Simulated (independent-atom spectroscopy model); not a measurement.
**Electron backscattering and penetration of Na₂MgPb**

Material: Na₂MgPb, density 4.007 g/cm³ (from a cell in the Crystallography Open Database). Simulated by single-scattering Monte Carlo in a thick homogeneous target (6000 tracks per energy, so values carry statistical noise): Dirac partial-wave elastic cross sections of free atoms and continuous slowing down by the Joy-Luo formula, without straggling or secondary electrons. Tracks are followed down to 3 % of the beam energy or 100 eV, whichever is larger.

Input settings:

```yaml
task: "sem"
elements: ["Na", "Mg", "Pb"]
counts: [2, 1, 1]
density: 4.007   # g/cm^3
beam_energy: [5, 25, 30]   # keV
tilt: 30   # deg
```

Beam tilt 30° from the normal.

| beam (keV) | backscatter coefficient | mean exit energy / beam energy | depth holding 99 % of tracks (nm) | median deposition depth (nm) | radius holding 90 % of exits (nm) |
| --- | --- | --- | --- | --- | --- |
| 5 | 0.42 | 0.73 | 280 | 80 | 150 |
| 25 | 0.46 | 0.76 | 3400 | 960 | 1900 |
| 30 | 0.46 | 0.76 | 4500 | 1300 | 2500 |

Run: 1.3 s of CPU time on 1 thread of Intel(R) Xeon(R) Processor @ 2.60GHz (shared host), peak memory 0.87 GiB.
